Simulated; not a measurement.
Runs of the program on Cu2S. It takes space group Fm-3m (No. 225, cubic). Conventional cell: a = 5.553 Å, b = 5.553 Å, c = 5.553 Å, α = 90.00°, β = 90.00°, γ = 90.00°. Around Cu (site symmetry -43m) lie 4 S at 2.40 Å. S (site symmetry m-3m) has 8 Cu at 2.40 Å as nearest neighbours. The cell comes from a database or a generator and needn't be the stable form of this composition.

```csv
task,level,potentials or basis,spin,U,cell,k mesh,cutoff (eV),smearing,start of the occupations,double counting,hubbard projectors,search for lower states,empty bands summed for spectra up to,basis error allowed,other keys,mesh quality,gap on the mesh (eV),pressure (GPa),moment (μB)
single point,PBE,"all-electron LAPW, scalar-relativistic",off,-,as given,3 × 3 × 3,242,fermi-dirac 0.04 eV,-,-,-,-,-,0.002 eV/atom,-,coarse,none,(a),-
single point,RPBE+U,"all-electron LAPW, point nuclei","collinear, antiferromagnetic start",Cu d U = 6.2 eV,volume scaled by 0.96,8 × 8 × 8,250,fermi-dirac 0.1 eV,hund,fll,ortho-atomic,off,-,0.002 eV/atom,-,not flagged,none,13.7,0.00
optical spectrum,PBEsol+U,"all-electron LAPW, point nuclei","non-collinear, antiferromagnetic start",Cu d U = 5 eV,as given,6 × 6 × 6,264,gaussian 0.1 eV,auto,fll,atomic,-,8 eV,0.001 eV/atom,scf.algorithm = direct_min,coarse,none,-,0.00
density of states,PBEsol+D3(BJ),all-electron PAW datasets made for the crystal,off,-,as given,8 × 8 × 8,280,cold 0.05 eV,-,-,-,-,-,-,scf.algorithm = density_mixing; crystal.symmetry = detect False,not flagged,none,-9.2,-
density of states,PBE,"all-electron LAPW, scalar-relativistic","collinear, ferromagnetic start",-,atoms moved at random,8 × 8 × 8,311,fermi-dirac 0.1 eV,-,-,-,off,-,0.001 eV/atom,scf.occupations.method = fermi_dirac; scf.occupations.width = 0.1,not flagged,0.30,3.5,0.00
```

**Question.** Estimate the missing entries.

**Answer.** (a) 2.4.

Caveats: some runs use coarse meshes; the starting moments weren't kept (some runs); U is the effective U less J, on atomic orbitals that reach past the spheres (some runs); the typed start of the occupations wasn't kept (some runs); local fields are left out (some runs); the k mesh is thin for a metal, which can move the energy by tens of meV per atom (some runs); spectra need much finer meshes, so this one isn't converged (some runs); independent-particle spectra lack excitons (some runs).

A k mesh can miss the band edges.

A gap of «none» marks a metal or a gap under the smearing width.

The runs don't all hold the same shells in valence.

Timing: 5 timed runs behind this (inputs of 3 atoms) took 1.7 s to 5.5 min of wall time each (median 63 s), on 2 threads of Arm Neoverse V1. Of these: PBE single point, 1.7 s; RPBE+U single point, 63 s. Launch command: `dft run input.yaml --threads 2 --pin off --max-ram 6144MiB --backend cpu --events-out ev --progress --plain --runs-dir out`. This isn't a like-for-like benchmark. The hosts were shared with other jobs. The program was a development build.
